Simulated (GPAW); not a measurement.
Crystal: MgO.

```xyz
2
Lattice="0.0000 2.0970 2.0970 2.0970 0.0000 2.0970 2.0970 2.0970 0.0000" Properties=species:S:1:pos:R:3 pbc="T T T"
Mg    0.0000    0.0000    0.0000
O     2.0970    2.0970    2.0970
```

The cell is a database's computed one.

| Quantity | Value |
| --- | --- |
| Program | GPAW 26.7.0 |
| Task | relaxation of cell and atoms |
| Functional | PBE |
| Dispersion | D4 |
| Potentials or basis | GPAW PAW data sets (gpaw-data 1.2.1) |
| Cutoff | 800 eV |
| Basis | pw |
| k mesh | 11 × 11 × 11 |
| Occupations | fermi-dirac, width 0.05 eV |
| Spin | no spin polarisation |

At the start: pressure 3.7 GPa; volume 9.22 Å³/atom.

Question: How do energy, volume and symmetry change on relaxing?

Answer: Over 3 steps the energy falls by 2.6 meV/atom and the volume is 9.43 Å³/atom (+2.3 %); space group Fm-3m (No. 225, to 0.05 Å).

Step by step:
| step | energy change (eV) | largest force (eV/Å) | pressure (GPa) | volume (Å³) |
| --- | --- | --- | --- | --- |
| 1 | 0.0000 | 0.0000 | 3.72 | 18.44 |
| 2 | -0.0019 | 0.0000 | 2.94 | 18.53 |
| 3 | -0.0053 | 0.0000 | 0.06 | 18.86 |

Final structure:
```xyz
2
Lattice="0.0001 2.1127 2.1127 2.1127 0.0001 2.1127 2.1127 2.1127 0.0001" Properties=species:S:1:pos:R:3 pbc="T T T"
Mg    0.0000    0.0000    0.0000
O     2.1127    2.1127    2.1127
```

Caveat: the real-space grid changes only in steps as the cell moves.

Run time: the PBE+D4 cell relaxation behind this (2 atoms in its input) took 43 s on one thread of Intel Xeon 6975P-C (Granite Rapids). The host was shared with other jobs.
